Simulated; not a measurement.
What DFT gives for In2HgSe4

```
CELL_PARAMETERS angstrom
0.00000 5.79923 0.00000
5.79923 0.00000 0.00000
2.89962 2.89962 -5.93607
ATOMIC_POSITIONS crystal
Se 0.36700 0.40700 0.72600
Se 0.59300 0.09300 0.27400
Se 0.90700 0.86700 0.72600
Se 0.13300 0.63300 0.27400
Hg 0.00000 0.00000 0.00000
In 0.75000 0.25000 0.50000
In 0.50000 0.50000 0.00000
```

Method: r2SCAN, no spin polarisation; PAW, plane waves to 500 eV, 5×5×5 Γ-centred mesh, fermi-dirac occupations (width 0.1 eV), atoms fixed.

Problem. Where is the largest force?

Solution. The largest is on Se3 (and as large on other atoms): 0.43 eV/Å, components (-0.40, -0.16, 0.02). It makes 108° with the line to a nearest neighbour, In6 at 2.59 Å.

Problem. Is the cell too large or too small?

Solution. The pressure is 1.5 GPa (compression positive), so with the atoms held at these fractions the cell would first expand.

Problem. Is it stable against the elements?

Solution. -0.59 eV an atom against the elements' usual phases (free molecules for gases, crystals otherwise, with no correction for O₂ or N₂), so it is bound against them; other compounds may still compete. Relaxing would lower it.

Problem. Is there a gap, and of what kind?

Solution. The gap is 1.01 eV, direct at the points sampled. A semilocal functional usually gives too small a gap.

Problem. Which orbitals make up the band edges?

Solution. Within 0.7 eV of the edges, the states project mainly on Se p (89 %) below the gap and on Se p (38 %), In s (29 %) and Hg s (16 %) above it.

Problem. How is the charge shared?

Solution. Bader charges in e: In +1.13, Hg +0.40, Se -0.66. In the mean In gives up most and Se takes most.

Problem. What do density and ELF say about some of the short contacts?

Solution. Se–In at 2.59 Å: least valence density 0.43 e/Å³ and ELF 0.41 there. Se–Hg at 2.62 Å: least valence density 0.43 e/Å³ and ELF 0.34 there. These are pseudo-fields; inside the PAW spheres they differ from the all-electron ones.

Origin: a database entry at a rescaled volume. Caveats: no spin-orbit coupling, which can shift this gap by tenths of an eV.

Time and hardware: the run behind this (7 atoms in its input) needed 2.3 min of wall time on one thread (processor not recorded). The program was a development build.
